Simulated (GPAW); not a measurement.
The system is Al2Cu.

```xyz
3
Lattice="4.1052 0.0000 0.0000 0.0000 4.1052 0.0000 0.0000 0.0000 2.8913" Properties=species:S:1:pos:R:3 pbc="T T T"
Cu    0.0000    0.0000    0.0000
Al    0.0000    2.0526    1.4457
Al    2.0526    0.0000    1.4457
```

The cell comes from a database or a generator and needn't be the stable form of this composition.

| Property | Result |
| --- | --- |
| Program | GPAW 26.7.0 |
| Task | relaxation of cell and atoms |
| Functional | PBEsol |
| Potentials or basis | PAW data sets generated in the run's folder for this functional |
| Cutoff | 600 eV |
| Basis | pw |
| k mesh | 6 × 6 × 8 |
| Occupations | fermi-dirac, width 0.05 eV |
| Spin | no spin polarisation |

At the start: pressure -1.6 GPa; volume 16.24 Å³/atom.

How do energy, volume and symmetry change on relaxing?

Over 7 steps the energy falls by 6.2 meV/atom and the volume is 15.96 Å³/atom (-1.7 %); space group P4/mmm (No. 123, to 0.05 Å).

Step by step:
| step | energy change (eV) | largest force (eV/Å) | pressure (GPa) | volume (Å³) |
| --- | --- | --- | --- | --- |
| 1 | 0.0000 | 0.0000 | -1.63 | 48.73 |
| 2 | -0.0016 | 0.0000 | -1.43 | 48.61 |
| 3 | -0.0104 | 0.0000 | 1.02 | 47.34 |
| 4 | -0.0112 | 0.0000 | 0.79 | 47.45 |
| 5 | -0.0165 | 0.0000 | -0.20 | 47.92 |
| 6 | -0.0184 | 0.0000 | -0.36 | 48.00 |
| 7 | -0.0186 | 0.0000 | -0.11 | 47.88 |

Final structure:
```cif
data_structure
_symmetry_space_group_name_H-M 'P 1'
_symmetry_Int_Tables_number 1
_cell_length_a 4.1337
_cell_length_b 4.1337
_cell_length_c 2.8020
_cell_angle_alpha 90.000
_cell_angle_beta 90.000
_cell_angle_gamma 90.000
_cell_volume 47.88
loop_
_atom_site_label
_atom_site_type_symbol
_atom_site_fract_x
_atom_site_fract_y
_atom_site_fract_z
_atom_site_occupancy
Cu1 Cu 0.00000 0.00000 0.00000 1
Al1 Al 0.00000 0.50000 0.50000 1
Al2 Al 0.50000 0.00000 0.50000 1
```

Caveat: with this Cu data set, volumes or pressures lay over 1.5 % or 2 GPa off other programs in two to four cells of ten; the real-space grid changes only in steps as the cell moves.

The PBEsol cell relaxation behind this (3 atoms in its input) needed 3.1 min of wall time on one thread of Arm Neoverse V1. The host was shared with other jobs, which can slow a run.
